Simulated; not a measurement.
# TaF3 (Pm-3m): a series of runs

The runs below take TaF3 through relaxation of cell and atoms, single point, with BLYP+D4, PBE, PBEsol.

Everything below comes from runs of the program. Logs are shortened: lines on timing, memory, paths and dates and some standing lists are left out, and cuts for length are marked.

### 1 The structure

It takes space group Pm-3m (No. 221, cubic). Conventional cell: a = 3.901 Å, b = 3.901 Å, c = 3.901 Å, α = 90.00°, β = 90.00°, γ = 90.00°. Ta (site symmetry m-3m) is surrounded by 6 F at 1.95 Å. F (site symmetry 4/mmm) has 2 Ta at 1.95 Å as nearest neighbours.

### 2 Relaxation of cell and atoms, BLYP+D4

File input.yaml:

```yaml
crystal:
  lattice:
    - [3.9012, 0.0, 0.0]
    - [0.0, 3.9012, 0.0]
    - [0.0, 0.0, 3.9012]
  atoms:
    - { symbol: Ta, position: [0.0, 0.0, 0.0] }
    - { symbol: F, position: [0.0, 0.0, 0.5] }
    - { symbol: F, position: [0.0, 0.5, 0.0] }
    - { symbol: F, position: [0.5, 0.0, 0.0] }
hamiltonian:
  xc: blyp
  pseudopotentials: { kind: paw }
  dispersion: d4
kpoints:
  mp_grid: { grid: [7, 7, 7] }
scf:
  occupations: { method: fermi_dirac, width: 0.05 }
output:
  forces: true
  stress: true
  eigenvalues: true
relax:
  f_tol: 0.01
  max_steps: 40
  cell: { stress_tol: 0.05 }
```

Potentials or basis: built-in PAW.

Command:

```console
> dft run input.yaml --threads 2 --pin off --max-ram 5632MiB --backend cpu --events-out ev --progress --plain --runs-dir out
```

What it wrote:

```text
Warning: RAYON_NUM_THREADS=2 ignored (pool sized by the plan → 2); use --threads N
Engine: dft, x86_64-unknown-linux-gnu
Pseudopotentials: kind: paw
Pseudopotential: Ta, paw, valence charge 13, recommended cutoff 420 eV (normal), Ta.paw
Pseudopotential: F, paw, valence charge 7, recommended cutoff 420 eV (normal), F.paw
Functional definition: BLYP
  parameter beta = 0.0042
  parameter a = 0.04918
  parameter b = 0.132
  parameter c = 0.2533
  parameter d = 0.349
  exchange = b88_x(beta = beta)
  correlation = lyp_c(a = a, b = b, c = c, d = d)
Crystal: 4 atoms, lattice volume = 59.374 Å³
Basis set: ecut = 420 eV, 1189 PW (Γ), exchange–correlation on 54×54×54 points (8 copies of the dense FFT grid, shifted against one another)
Bands: 21, of which v1, the nominal top of the filled ones, is band 17 counted from 1 (16 counted from 0)
Symmetry: 48 space group operations
Space group: Pm-3m (ITA 221), of the structure as read, at distance tolerance 3.9e-5 Å
k-points: 20 of 343
Non-local potential: Ta, projectors of the file, l = 0: 3, l = 1: 2, l = 2: 2, l = 3: 1
Non-local potential: F, projectors of the file, l = 0: 2, l = 1: 2, l = 2: 1
PAW form: soft (Blöchl's): semilocal exchange-correlation on the pseudo side does not see the compensation charge
PAW frozen core: Ta, regenerated for the run's functional, and the local potential with it (the file was generated under x = pbe(κ = 0.804, μ = 0.2195149727645171), c = pbe(β = 0.06672455060314922))
PAW frozen core: F, regenerated for the run's functional, and the local potential with it (the file was generated under x = pbe(κ = 0.804, μ = 0.2195149727645171), c = pbe(β = 0.06672455060314922))
PAW one-centre angular grid: Ta, 590 points (default); XC on 64 Gauss nodes
PAW one-centre angular grid: F, 110 points (default); XC on 64 Gauss nodes
Initial density: superposition of atomic densities (neutral atoms: chi_scale 0, normalization atom), corrected by the library's trained network
Initial wavefunctions: pseudopotential atomic-orbital guess
Functional: x = b88, c = lyp
SCF iter   1: F=—  HF=-12390.311284 eV  |F-HF|=—  |Δ(HF+E_count)|=         —  Δρ=1.17e-2  dr2=3.66e-2  ethr=1.77e-3  ⟨swp⟩=6.0  Hψ=2025  notcnv=0
preconditioner: auto → LDOS  [metal: Δε(μ)=0.031 eV  Ē_g=11.331 eV  σ=0.050 eV  W_gap=0.15  n_scr=18 (ndim 8)  ℏωp=21.6 eV  f_vac=0.260  D(μ)=4.46/eV (n_scr^D=56)  β→1.0]
SCF iter   2: F=—  HF=-12390.302485 eV  |F-HF|=—  |Δ(HF+E_count)|=   8.80e-3  Δρ=5.76e-3  dr2=8.22e-3  ethr=1.08e-4  ⟨swp⟩=2.0  Hψ=919  notcnv=0  defer=1
SCF iter   3: F=—  HF=-12390.300307 eV  |F-HF|=—  |Δ(HF+E_count)|=   2.18e-3  Δρ=1.02e-3  dr2=6.43e-4  ethr=2.42e-5  ⟨swp⟩=2.0  Hψ=744  notcnv=0  defer=1
SCF iter   4: F=—  HF=-12390.300296 eV  |F-HF|=—  |Δ(HF+E_count)|=   1.11e-5  Δρ=2.87e-4  dr2=7.14e-5  ethr=1.89e-6  ⟨swp⟩=2.0  Hψ=688  notcnv=0  defer=1
SCF iter   5: F=—  HF=-12390.302220 eV  |F-HF|=—  |Δ(HF+E_count)|=   1.92e-3  Δρ=8.23e-5  dr2=4.60e-6  ethr=2.10e-7  ⟨swp⟩=2.0  Hψ=743  notcnv=0  defer=1
SCF iter   6: F=—  HF=-12390.302220 eV  |F-HF|=—  |Δ(HF+E_count)|=   3.46e-7  Δρ=1.68e-5  dr2=1.03e-7  ethr=1.35e-8  ⟨swp⟩=2.4  Hψ=665  notcnv=0  defer=1
SCF iter   7: F=-12390.302220 eV  HF=-12390.302220 eV  |F-HF|=1.82e-9  |Δ(HF+E_count)|=   3.49e-8  Δρ=4.41e-6  dr2=4.98e-9  ethr=2.94e-10  ⟨swp⟩=5.1  Hψ=1698  notcnv=0
SCF 1 converged in 7 iterations: F = -12390.302220 eV  dr2 = 4.98e-9
relax step   1: F+E_penalty+E_count = -12390.30221994 eV  Δ(F+E_penalty+E_count) = +0.000e0 eV  max|allowed force component| = 4.888e-29 eV/Å  Δτ_max = 0.0000 Å  P = +27.554 GPa  Ω = 59.374 Å³  (7 SCF iters, dr2 threshold 1.00e-7 eV, accepted)
Crystal: 4 atoms, lattice volume = 68.456 Å³
Basis set: ecut = 420 eV, 1357 PW (Γ), exchange–correlation on 54×54×54 points (8 copies of the dense FFT grid, shifted against one another)
Initial density: handed on by an earlier stage of this run
Initial wavefunctions: those handed on with the density
iter 1 solved again at ethr=1.12e-3 eV; its pass at ethr=3.10e-3 eV (dr2=3.80e-1 eV) is discarded
SCF iter   1: F=—  HF=-12391.169110 eV  |F-HF|=—  |Δ(HF+E_count)|=         —  Δρ=1.65e-2  dr2=3.80e-1  ethr=1.12e-3  ⟨swp⟩=1.0  Hψ=2883  notcnv=0
preconditioner: auto → LDOS  [metal: Δε(μ)=0.003 eV  Ē_g=10.268 eV  σ=0.050 eV  W_gap=0.01  n_scr=18 (ndim 8)  ℏωp=20.1 eV  f_vac=0.308  D(μ)=4.71/eV (n_scr^D=56)  β→1.0]
[... 83 lines left out ...]
SCF iter   4: F=—  HF=-12391.155109 eV  |F-HF|=—  |Δ(HF+E_count)|=   3.44e-7  Δρ=2.34e-5  dr2=3.49e-7  ethr=4.10e-9  ⟨swp⟩=2.8  Hψ=746  notcnv=0
SCF iter   5: F=—  HF=-12391.155109 eV  |F-HF|=—  |Δ(HF+E_count)|=   8.04e-8  Δρ=9.33e-6  dr2=2.07e-8  ethr=1.03e-9  ⟨swp⟩=2.0  Hψ=596  notcnv=0
SCF iter   6: F=-12391.155109 eV  HF=-12391.155109 eV  |F-HF|=4.06e-10  |Δ(HF+E_count)|=   1.09e-8  Δρ=1.45e-6  dr2=9.48e-10  ethr=5.00e-11  ⟨swp⟩=4.0  Hψ=1474  notcnv=0
SCF 9 converged in 6 iterations: F = -12391.155109 eV  dr2 = 9.48e-10
relax step   9: F+E_penalty+E_count = -12391.15510928 eV  Δ(F+E_penalty+E_count) = +2.127e-4 eV  max|allowed force component| = 9.203e-30 eV/Å  Δτ_max = 0.0000 Å  P = +0.001 GPa  Ω = 71.065 Å³  energy of the carried Pulay correction = -2.271e-4 eV  (6 SCF iters, dr2 threshold 1.70e-8 eV, accepted)
iter 1 solved again at ethr=5.50e-9 eV; its pass at ethr=3.10e-3 eV (dr2=1.87e-6 eV) is discarded
SCF iter   1: F=—  HF=-12391.154069 eV  |F-HF|=—  |Δ(HF+E_count)|=         —  Δρ=3.15e-5  dr2=1.94e-7  ethr=5.50e-9  ⟨swp⟩=4.1  Hψ=3348  notcnv=0
preconditioner: auto → LDOS  [metal: Δε(μ)=0.020 eV  Ē_g=9.710 eV  σ=0.050 eV  W_gap=0.10  n_scr=18 (ndim 8)  ℏωp=19.7 eV  f_vac=0.309  D(μ)=5.09/eV (n_scr^D=56)  β→1.0]
SCF iter   2: F=—  HF=-12391.155181 eV  |F-HF|=—  |Δ(HF+E_count)|=   1.11e-3  Δρ=3.61e-5  dr2=2.75e-7  ethr=5.72e-10  ⟨swp⟩=3.0  Hψ=1032  notcnv=0
SCF iter   3: F=—  HF=-12391.155181 eV  |F-HF|=—  |Δ(HF+E_count)|=   7.92e-8  Δρ=1.68e-5  dr2=4.85e-8  ethr=5.72e-10  ⟨swp⟩=2.0  Hψ=602  notcnv=0
SCF iter   4: F=—  HF=-12391.155181 eV  |F-HF|=—  |Δ(HF+E_count)|=   2.89e-8  Δρ=1.19e-5  dr2=2.79e-8  ethr=1.43e-10  ⟨swp⟩=1.0  Hψ=420  notcnv=0
SCF iter   5: F=—  HF=-12391.155181 eV  |F-HF|=—  |Δ(HF+E_count)|=   1.25e-8  Δρ=7.55e-6  dr2=1.18e-8  ethr=8.22e-11  ⟨swp⟩=1.0  Hψ=420  notcnv=0
SCF iter   6: F=—  HF=-12391.155181 eV  |F-HF|=—  |Δ(HF+E_count)|=   1.61e-9  Δρ=6.78e-6  dr2=9.53e-9  ethr=3.47e-11  ⟨swp⟩=1.0  Hψ=420  notcnv=0
SCF iter   7: F=—  HF=-12391.155181 eV  |F-HF|=—  |Δ(HF+E_count)|=   3.89e-9  Δρ=4.14e-6  dr2=3.45e-9  ethr=2.80e-11  ⟨swp⟩=1.0  Hψ=420  notcnv=0
SCF iter   8: F=—  HF=-12391.155181 eV  |F-HF|=—  |Δ(HF+E_count)|=   2.17e-9  Δρ=1.46e-6  dr2=4.50e-10  ethr=1.01e-11  ⟨swp⟩=2.4  Hψ=567  notcnv=0
SCF iter   9: F=—  HF=-12391.155181 eV  |F-HF|=—  |Δ(HF+E_count)|=  2.44e-10  Δρ=5.24e-7  dr2=5.54e-11  ethr=1.32e-12  ⟨swp⟩=2.6  Hψ=630  notcnv=0
SCF iter  10: F=-12391.155181 eV  HF=-12391.155181 eV  |F-HF|=1.82e-12  |Δ(HF+E_count)|=  4.00e-11  Δρ=2.44e-9  dr2=9.41e-16  ethr=1.00e-12  ⟨swp⟩=4.0  Hψ=1432  notcnv=0
SCF 10 converged in 10 iterations: F = -12391.155181 eV  dr2 = 9.41e-16
relax step  10: F+E_penalty+E_count = -12391.15518145 eV  Δ(F+E_penalty+E_count) = -7.216e-5 eV  max|allowed force component| = 5.477e-30 eV/Å  Δτ_max = 0.0000 Å  P = +0.003 GPa  Ω = 71.065 Å³  stress off target by 2.58e-3 GPa  SCF on the basis re-selected at this cell (its energy is not comparable with the rows above)  (10 SCF iters)
basis re-selected at this cell: Δ(F+E_penalty+E_count) = -7.216e-5 eV, ΔP = +0.001 GPa vs the last step (what re-selecting the basis moved, of the pressure what is left beyond the Pulay correction that the steps carried, after the strain that the cell walked since its last selection, with what the two solves' SCF thresholds leave and, on support functions, any second-order correction that the steps lacked; it is no measure of the basis error at this ecutwfc). This SCF's stress stands 2.58e-3 GPa from its target on what of the cell is left free (relax.cell.stress_tol is 5.00e-2 GPa) and its largest allowed force component is 5.48e-30 eV/Å (relax.f_tol is 1.00e-2 eV/Å): within both
SCF converged after 10 iterations
Free energy (F): -12391.155181 eV
Harris-Foulkes:  -12391.155181 eV  (|F-HF|=1.82e-12)
Internal energy: -12391.116658 eV  (E = F + TS)
E sigma→0 (E₀):  -12391.135920 eV
Entropy (-TS):   -0.038524 eV (-9.631 meV/atom)
Fermi energy:    7.788316 eV
--- Per-component energies (eV) ---
  E_band       = -421.256699
  E_kinetic    = 984.790605
  E_local      = -3527.922963  (includes V_loc(G=0)·N_el)
  E_nonlocal   = 236.167448
  E_hartree    = 1349.240545
  E_xc         = -450.222318
  E_vxc        = -500.217469  (∫ρ·V_xc dr)
  E_paw        = -9035.658304  (= ΣΔE_a)
  E_vpaw       = -312.561854  (= ΣTr[D̂ρ^β])
  E_aug_tail   = 0.006446  (compensation charges beyond the density's cutoff)
  E_ewald      = -1947.190096
  E_disp       = -0.571364  (pairwise vdW)
  E_core_change = 0.243345  (= ΣΔE_core)
  E_smearing   = -0.038524  (= −TS)
  E_closure    = -0.000000  (closes the sum)
  Σ components = -12391.155181   (vs F -12391.155181, Δ=0.00e0)
--- Forces (eV/Å), atoms counted from 1 ---
  atom   1  Ta    -0.00000000    -0.00000000     0.00000000
  atom   2  F     -0.00000000     0.00000000     0.00000000
  atom   3  F     -0.00000000     0.00000000     0.00000000
  atom   4  F     -0.00000000     0.00000000    -0.00000000
  max |Σ_I F_I| component: 7.54e-30 eV/Å
--- Stress (GPa, compression-positive) ---
        0.002578       0.000000       0.000000
        0.000000       0.002578       0.000000
        0.000000       0.000000       0.002578
  P = ⅓ Tr σ = 0.0026 GPa (0.026 kbar)
--- Band table (eV; the first three rows and the last of 20) ---
  k-point 0: bands = ["-62.5017", "-29.0898", "-29.0898", "-29.0898", "-19.6944", "-19.4283", "-19.4283", "-1.3886", "-1.3886", "-1.3886", "-0.2995", "-0.2995", "-0.2995", "-0.2387", "-0.2387", "-0.2387", "6.9175", "6.9175", "6.9175", "7.6818", "9.5825"]
  k-point 1: bands = ["-62.5016", "-29.1181", "-29.0893", "-29.0893", "-19.6566", "-19.4277", "-19.3537", "-1.7158", "-1.3728", "-1.3728", "-0.4649", "-0.3740", "-0.3740", "-0.2645", "-0.2645", "-0.2569", "6.9283", "7.1270", "7.1270", "7.9544", "9.5978"]
  k-point 2: bands = ["-62.5014", "-29.1804", "-29.0884", "-29.0884", "-19.6171", "-19.4262", "-19.1348", "-2.5088", "-1.3257", "-1.3257", "-0.6631", "-0.5954", "-0.5954", "-0.2971", "-0.2674", "-0.2674", "6.9528", "7.5983", "7.5983", "8.5929", "9.6313"]
  k-point 19: bands = ["-62.5003", "-29.2244", "-29.2243", "-29.2243", "-18.9385", "-18.9241", "-18.9241", "-3.3047", "-3.0096", "-3.0096", "-1.7787", "-1.7628", "-1.7628", "0.2150", "0.2150", "0.2296", "8.9078", "8.9253", "8.9253", "12.4347", "13.1628"]
--- Relaxed structure (7 steps of the walk, 7 accepted, 3 SCFs on fresh bases) ---
  F+E_penalty+E_count = -12391.15518145 eV   max|allowed force component| = 5.477e-30 eV/Å   (the final SCF, on the basis selected at the relaxed cell)
  cell:  # Å, volume = 71.0653 Å³
    - [4.142087270412547, -1.6049416203226963e-33, 1.2839532962581571e-33]
    - [-2.6321042573292222e-33, 4.142087270412547, -2.5679065925163143e-34]
    - [1.2839532962581571e-33, -2.5679065925163143e-34, 4.142087270412546]
  atoms:
    - { symbol: Ta, position: [1.3164701079242586e-34, -6.582350539622256e-35, -4.936762904714533e-35] }
    - { symbol: F, position: [-3.949410323771855e-34, -6.582350539616035e-35, 0.5] }
    - { symbol: F, position: [1.3164701079239477e-34, 0.5, -1.1519113444333847e-34] }
    - { symbol: F, position: [0.5, -6.582350539620384e-35, -1.1519113444333843e-34] }
```

Wall time 23 s (2 threads of Intel Xeon at 2.50GHz (Skylake/Cascade Lake), shared host); peak memory 0.38 GiB.

Results:

```
Free energy                            : -12391.1552 eV
Relaxed volume                         : 17.77 Å³/atom
Relaxed cell                           : a = 4.142 Å, b = 4.142 Å, c = 4.142 Å, α = 90.00°, β = 90.00°, γ = 90.00°
Space group after relaxing (to 0.05 Å) : Pm-3m (No. 221)
Energy gained by relaxing              : 213.2 meV/atom
Ionic steps                            : 10
Pressure after relaxing                : 0.0 GPa
Band gap on the k mesh                 : none (metal or under the smearing width)
```

The path:
```tsv
step	energy change (eV)	largest force (eV/Å)	volume (Å³)
1	0.0000	0.0000	59.37
2	-0.7248	0.0000	68.46
3	-0.7270	0.0000	69.24
4	-0.7266	0.0000	69.38
5	-0.8396	0.0000	69.38
6	-0.8463	0.0000	70.69
7	-0.8452	0.0000	71.01
8	-0.8531	0.0000	71.01
9	-0.8529	0.0000	71.07
10	-0.8530	0.0000	71.07
```

Final structure:
```
CELL_PARAMETERS angstrom
4.14209 0.00000 0.00000
0.00000 4.14209 0.00000
0.00000 0.00000 4.14209
ATOMIC_POSITIONS crystal
Ta 0.00000 0.00000 0.00000
F 0.00000 0.00000 0.50000
F 0.00000 0.50000 0.00000
F 0.50000 0.00000 0.00000
```

Caveat: the volume moved by over 15 %; the plane-wave basis is chosen anew once the cell has moved, so the energies of steps on either side of that aren't comparable; the pressure holds a Pulay correction of +0.7 GPa for the finite cutoff; the volume moved by +20 % from the deposited cell, more than functionals usually miss; pairwise dispersion overbinds metals, which lowers pressure and volume; the PAW data sets come from PBE, with cores solved anew for the run's functional, which leaves a small shift of forces and pressure. Zero-point motion and thermal expansion aren't in these numbers.

(Part 1 of 2 ends here.)
